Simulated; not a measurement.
Straining BeCo

Theory: DFT r2SCAN, scalar-relativistic, plane waves, PAW. Run with 500 eV cutoff, 20×20×20 k-mesh, Gaussian smearing of 0.10 eV, collinear spin.

Starting point, cell and atoms relaxed:

```xyz
2
Lattice="2.5729 0.0000 0.0000 0.0000 2.5729 0.0000 0.0000 0.0000 2.5729" Properties=species:S:1:pos:R:3 pbc="T T T"
Be    0.0000    0.0000    0.0000
Co    1.2864    1.2864    1.2864
```

Deformation: uniaxial strain along c, with the lengths of a and b and the atoms relaxed and the angles held, all within the symmetry that the strain leaves. Energies are extrapolated to zero smearing.

With moments and this functional the run may sit in a state above the lowest one.

```tsv
strain (%)	ΔE (meV/atom)	a (Å)	b (Å)	c (Å)	moment (μB/cell)
-3.0	5.4	2.601	2.601	2.496	0.48
-2.0	2.4	2.591	2.591	2.521	0.47
-1.0	0.6	2.582	2.582	2.547	0.46
+0.0	0.0	2.573	2.573	2.573	0.47
+1.0	0.5	2.565	2.565	2.599	0.48
+2.0	2.0	2.557	2.557	2.624	0.49
+3.0	4.4	2.549	2.549	2.650	0.51
```

Q: What stiffness (1/V) d²E/dε² at zero strain does a cubic fit over all points give?

A: A cubic fit gives (1/V) d²E/dε² = 205 GPa at zero strain (Young's modulus along this axis, angles held).

Q: How does the free axis a answer a small strain?

A: Between the innermost points its strain is -0.33 times the applied one.

Wall time of the runs with 2 atoms in the input, where recorded: r2SCAN single point, 46 s on one thread of Arm Neoverse V1; r2SCAN cell relaxation (6 runs), 2.4 to 3 min each on one thread of Intel Xeon 6975P-C (Granite Rapids). The times give a sense of scale, and aren't a controlled comparison. The hosts were shared with other jobs. The program was a development build.
